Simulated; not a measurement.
**What a change of settings does to a run on YZn**

The cell is the one relaxed in the Materials Project (mp-179), not relaxed further here; entries there can be hypothetical. The listed cell was then made from it by scaling, straining or moving an atom.

First run: DFT, r2SCAN, all-electron PAW with datasets made for the crystal, scalar-relativistic.

Command: `dft run input.yaml --threads 1 --pin off --max-ram 2048MiB --backend cpu --events-out ev --progress --plain --runs-dir out` The run took about 47 s on 1 thread of a shared machine.

```yaml
crystal:
  lattice:
    - [0.0, 2.962987, 2.962987]
    - [2.962987, 0.0, 2.962987]
    - [2.962987, 2.962987, 0.0]
  atoms:
    - { symbol: "Y", position: [0.0, 0.0, 0.0] }
    - { symbol: Zn, position: [0.5194854044, 0.5194854044, 0.5194854044] }
kpoints:
  mp_grid: { grid: [11, 11, 11] }
scf:
  occupations: { method: fermi_dirac, width: 0.05 }
hamiltonian:
  xc: r2scan
  pseudopotentials: { kind: all_electron, datasets: crystal }
output:
  forces: true
  stress: true
  eigenvalues: true
  efg: { contact_densities: true }
```

Result: converged; pressure -0.34 GPa; largest force 0.608 eV/Å; 12 SCF iterations.

Spin polarisation is left out, and whether a magnetic state lies lower isn't shown here.

The input is then changed:

```diff
@@ -10,5 +10,7 @@
   mp_grid: { grid: [11, 11, 11] }
 scf:
-  occupations: { method: fermi_dirac, width: 0.05 }
+  occupations: { method: cold, width: 0.001 }
+  convergence: { dr2_threshold: 1.0e-09 }
+  n_extra_bands: 16
 hamiltonian:
   xc: r2scan
```

(1) What does the second run give?

Answers

(1) It converged; energy at zero smearing 0.0 meV/atom from the first run; pressure -0.32 GPa; largest force 0.624 eV/Å; 11 SCF iterations.
